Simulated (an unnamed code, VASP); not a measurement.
HgS: VASP beside the unnamed code

```
Hg S
1.0
     0.00000    2.78367    2.78367
     2.78367    0.00000    2.78367
     2.78367    2.78367    0.00000
Hg S
1 1
Direct
  0.00000 0.00000 0.00000
  0.50000 0.50000 0.50000
```

Alike in both runs: functional PBE; k mesh 14 × 14 × 14; occupations gaussian, width 0.1 eV; no spin polarisation.

The unnamed code relaxed the structure, and its values are those at the end. VASP's run is a single point on that final structure, the one shown.

|  | VASP | unnamed code |
| --- | --- | --- |
| version | VASP 6.6.1 | unnamed code |
| potentials or method | VASP PAW PBE potentials, release 64 (Hg, S) | scalar-relativistic, plane waves, PAW |
| plane-wave cutoff (eV) | 520 | 420 |
| valence electrons in the cell | 18 | 26 |

The unnamed code gave:

- gap on the k mesh at the Fermi level (eV): none
- pressure (GPa): 0.0

Task: Estimate VASP's values.

Result: gap on the k mesh at the Fermi level (eV): none; pressure (GPa): 0.3.

A gap of «none» marks a metal or a gap that the smearing closes. The two sets of potentials don't hold the same shells in valence.

The runs have no spin-orbit coupling, so splittings on Hg are missing.

Cost of the runs:

- unnamed code: 22 s of wall time on 1 thread of an Arm Neoverse V1, started by `dft run input.yaml --threads 1 --pin off --max-ram 2560MiB --backend cpu --events-out ev --progress --plain --runs-dir out`.

Each time is that of a single run on a host shared with other jobs, which can slow it. The unnamed code's time covers its whole relaxation, of 5 steps. The unnamed code was a development build.
